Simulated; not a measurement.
EuNiGe3:

```
Eu Ge Ni
1.0
    -2.16576    2.16576    4.90648
     2.16576   -2.16576    4.90648
     2.16576    2.16576   -4.90648
Eu Ge Ni
1 3 1
Direct
  0.00163 0.00163 0.00000
  0.58318 0.58318 0.00000
  0.74737 0.24737 0.50000
  0.24737 0.74737 0.50000
  0.34594 0.34594 0.00000
```

The cell is a database's computed one.

| Item | Value |
| --- | --- |
| Program | unnamed code |
| Task | relaxation of cell and atoms |
| Functional | PBEsol |
| Potentials or basis | built-in PAW |
| Cutoff | 420 eV (not typed: the program's choice for these potentials) |
| k mesh | 9 × 9 × 9 |
| Occupations | fermi-dirac, width 0.05 eV |
| Spin | collinear spin, ferromagnetic start |
| Starting moments | [7.0, 0.0, 0.0, 0.0, 1.0] μB |

At the start: volume 18.41 Å³/atom.

**Question.** Where does the relaxation end?

**Answer.** It ends after 5 steps and the volume is 17.86 Å³/atom (-3.0 %); space group I4mm (No. 107, to 0.05 Å); moment 6.74 μB per cell.

The path:
```tsv
step	energy change (eV)	largest force (eV/Å)	volume (Å³)
1	0.0000	0.1712	92.06
2	-0.0241	0.1796	89.50
3	-0.0264	0.0299	89.28
4	-0.0265	0.0076	89.32
5	-0.0256	0.0076	89.32
```

Final structure:
```xyz
5
Lattice="-2.1434 2.1434 4.8605 2.1434 -2.1434 4.8605 2.1434 2.1434 -4.8605" Properties=species:S:1:pos:R:3 pbc="T T T"
Eu    0.0000    0.0000    0.0285
Ge    0.0000    0.0000    5.6522
Ge    0.0000    2.1434    2.4075
Ge    2.1434    0.0000    2.4075
Ni    0.0000    0.0000    3.3615
```

Caveat: the plane-wave basis is chosen anew once the cell has moved, so the energies of steps on either side of that aren't comparable; without U or exact exchange the f levels are misplaced, which can close gaps and shift moments and volumes; the PAW data sets come from PBE, with cores solved anew for the run's functional, which leaves a small shift of forces and pressure.

Cost: the PBEsol cell relaxation behind this (5 atoms in its input) needed 5.3 min of wall time on 2 threads of AMD EPYC 7R43 (Zen 3), with a peak memory of 0.81 GiB. The command was `dft run input.yaml --threads 2 --pin off --max-ram 5632MiB --backend cpu --events-out ev --progress --plain --runs-dir out`. The host was shared with other jobs. The program was a development build.
